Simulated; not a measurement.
## Na2Se (Fm-3m)

Level of theory: DFT PBE, scalar-relativistic, plane waves, PAW.

Cutoff 420 eV; k points 8×8×8 on the computed 3-atom cell (Γ-centred); Gaussian smearing, width 0.02 eV; no spin polarisation.

The structure is relaxed at this level of theory with its symmetry kept.

Symmetry: Fm-3m, No. 225, cubic system. Conventional cell: a = 6.849 Å, b = 6.849 Å, c = 6.849 Å, α = 90.00°, β = 90.00°, γ = 90.00°. Na (site symmetry -43m) has 4 Se at 2.97 Å as nearest neighbours. Se (site symmetry m-3m) has 8 Na at 2.97 Å as nearest neighbours.

| Property | Result |
| --- | --- |
| Volume per atom | 180.6 bohr³ |
| Formation energy from the elements' standard states (uncorrected) | -1.073 eV/atom |
| Kohn–Sham band gap | 2.01 eV |
| Löwdin character of the top 1 eV of the valence band | Se 4p 94 % |
| Löwdin character of the lowest 1 eV of the conduction band | Na 3s 64 %, Se 4s 18 %, Se 4p 15 % |
| Bader charges (e) | Na (2 in the cell) 0.80, Se (1 in the cell) -1.61 |

Cost: 1 run of about 0.42 core-minutes, on Arm Neoverse V1 (shared hosts).